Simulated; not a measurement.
# ZrTiN2: the effect of screening

ZrTiN2:

```
CELL_PARAMETERS angstrom
3.15874 0.00000 0.00000
0.00000 3.15874 0.00000
0.00000 0.00000 4.45966
ATOMIC_POSITIONS crystal
Zr 0.00000 0.00000 0.00000
Ti 0.50000 0.50000 0.50000
N 0.50000 0.50000 0.00000
N 0.00000 0.00000 0.50000
```

The cell comes from a database or a generator and needn't be the stable form of this composition.

Alike in all runs:

```yaml
Program: an electronic-structure code
Task: single point
Functional: HSE06 form with a typed share of exact exchange
Potentials_or_basis: built-in PAW
Cutoff: "420 eV (not typed: the program's choice for these potentials)"
k_mesh: 4 × 4 × 3
Occupations: fermi-dirac, width 0.05 eV
Spin: no spin polarisation
Screening_1/Å: 0.6
Share_of_exact_exchange: 0.25
```

Q: One run gave: pressure -6.2 GPa. Which screening did it use?
A. 0.15
B. 0.6
C. 0.4
D. 0.2
E. 0.3

A: B.

```tsv
screening	pressure (GPa)
0.1	-8.8
0.15	-8.7
0.2	-8.5
0.3	-7.9
0.4	-7.4
0.6	-6.2
```

Caveats: all runs use coarse meshes; the PAW data sets come from PBE, with cores solved anew for the run's functional, which leaves a small shift of forces and pressure; the thresholds are loose for stress.

Cost: 6 timed runs behind this (inputs of 4 atoms) took 16 to 20 s of wall time each (median 16 s), on 2 threads of Intel Xeon Platinum 8259CL (Skylake/Cascade Lake). The hosts were shared, so the times are rough. The program was a development build.
